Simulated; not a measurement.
The system is Mo2N.

```
Mo N
1.0
    -2.10000    2.10000    4.00000
     2.10000   -2.10000    4.00000
     2.10000    2.10000   -4.00000
Mo N
4 2
Direct
  0.74200 0.74200 0.00000
  0.49200 0.99200 0.50000
  0.00800 0.50800 0.50000
  0.25800 0.25800 0.00000
  0.75000 0.25000 0.50000
  0.00000 0.00000 0.00000
```

Base run:

| Property | Result |
| --- | --- |
| Program | unnamed code |
| Functional | r2SCAN |
| Potentials or basis | built-in PAW |
| Cutoff | 500 eV |
| Density cutoff | 2000 eV |
| k mesh | 9 × 9 × 9 |
| Occupations | fermi-dirac, width 0.05 eV |
| Spin | no spin polarisation |
| Hubbard terms | Mo d U = 8 eV |

Its results: band gap on the k mesh none (metal or under the smearing width); pressure 37.4 GPa; largest force 2.268 eV/Å.

Problem. The run is repeated on the same cell with these changes: hubbard terms from Mo d U = 8 eV to Mo d U = 2 eV. What comes out?

Solution. Band gap on the k mesh none (metal or under the smearing width); pressure 8.0 GPa; largest force 0.684 eV/Å.

Caveats: U without spin polarisation on a metal has little footing; the PAW data sets come from PBE, with cores solved anew for the run's functional, which leaves a small shift of forces and pressure; the pressure on the cell as given is tens of GPa (some runs); forces of over 1 eV/Å show positions far from the minimum, so gaps and moduli don't describe the material at rest (some runs).

Not every run made on this cell is shown here.

Run times: of two timed runs behind this (inputs of 6 atoms), the shorter took 57 s of wall time and the longer 3.3 min, on 2 threads of Arm Neoverse V1. Launch command: `dft run input.yaml --threads 2 --pin off --max-ram 5632MiB --backend cpu --events-out ev --progress --plain --runs-dir out`. The hosts were shared, so the times are rough. The program was a development build.
